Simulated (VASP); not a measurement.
A calculation with VASP 6.6.1 of TiZn (native input, structure from a POSCAR):

The input INCAR:

```
SYSTEM = TiZn
PREC     = Accurate       ! precision mode
ENCUT    = 520            ! plane-wave cutoff, eV
EDIFF    = 1E-7           ! SCF threshold, eV
ISMEAR   = 0              ! smearing method
SIGMA    = 0.05           ! smearing width, eV
LREAL    = .False.        ! projectors in reciprocal space
LASPH    = .True.         ! aspherical terms in the spheres
NELM     = 100            ! most SCF steps
ALGO     = Fast           ! electronic algorithm
ISIF     = 2              ! what is computed and relaxed
LWAVE    = .False.        ! write WAVECAR
LCHARG   = .False.        ! write CHGCAR
GGA      = PS             ! functional
NBANDS   = 18             ! bands
```

KPOINTS

```
regular mesh
0
Gamma
  9 9 9
  0 0 0
```

POSCAR

```
TiZn
3.1237
    1.000015228735      0.000000000000      0.000000000000
    0.000000000000      1.000015228735      0.000000000000
    0.000000000000      0.000000000000      1.000015228735
Zn Ti
1 1
Direct
    0.0000000000      0.0000000000      0.0000000000
    0.5000000000      0.5000000000      0.5000000000
```

Potentials or basis: VASP PAW PBE potentials, release 64 (Zn, Ti_pv).

Command:

```console
$ cat potpaw_PBE.64/Zn/POTCAR potpaw_PBE.64/Ti_pv/POTCAR > POTCAR
$ mpirun -np 1 vasp_std > vasp.out
```

The cell comes from a database or a generator and needn't be the stable form of this composition.

**Question.** Write the same calculation in another form: ASE script, structure by space group and Wyckoff sites.

**Answer.** As run:

File run.py:

```python
from ase.calculators.vasp import Vasp
from ase.dft.bandgap import bandgap
from ase.spacegroup import crystal

atoms = crystal(
    ['Zn', 'Ti'],
    basis=[[0.0, 0.0, 0.0], [0.5, 0.5, 0.5]],
    spacegroup=221,
    setting=1,
    cellpar=[3.12374757, 3.12374757, 3.12374757, 90.0, 90.0, 90.0],
    primitive_cell=True,
)
calc = Vasp(
    directory='calc',
    xc='pbesol',
    pp='PBE',
    setups='materialsproject',
    prec='Accurate',
    encut=520,
    ediff=1e-06,
    ismear=0,
    sigma=0.05,
    lreal=False,
    lasph=True,
    nelm=60,
    algo='Normal',
    isif=2,
    lwave=False,
    lcharg=False,
    kpts=[9, 9, 9],
    gamma=True,
)
atoms.calc = calc

print('energy (eV):', atoms.get_potential_energy())
print('free energy (eV):', atoms.get_potential_energy(force_consistent=True))
print('forces (eV/A):')
print(atoms.get_forces())
print('stress (eV/A^3, Voigt):', atoms.get_stress())
print('Fermi level (eV):', calc.get_fermi_level())
gap, top, bottom = bandgap(calc)
print('band gap (eV):', gap, 'from (spin, k, band)', top, 'to', bottom)
```

Potentials or basis: VASP PAW PBE potentials, release 64 (Zn, Ti_pv).

Command:

```console
$ python run.py
```

Both were run:

|  | native input, structure from a POSCAR | ASE script, structure by space group and Wyckoff sites |
| --- | --- | --- |
| Pressure | -2.7 GPa | -2.7 GPa |
| Band gap on the k mesh | 0.20 eV, indirect (least direct gap 0.36 eV) | 0.20 eV, indirect (least direct gap 0.36 eV) |

Keys that steer only the numerical path or the files written may differ.

Caveat: the PAW data sets were made with another functional, which shifts forces and pressure a little; an odd mesh through Γ misses points on the zone boundary, where band edges often lie.

Of two timed runs behind this (PBEsol single point; inputs of 2 atoms), the shorter took 12 s of wall time and the longer 14 s, on one MPI rank of Intel Xeon Platinum 8488C (Sapphire Rapids). The hosts were shared, so the times are rough.
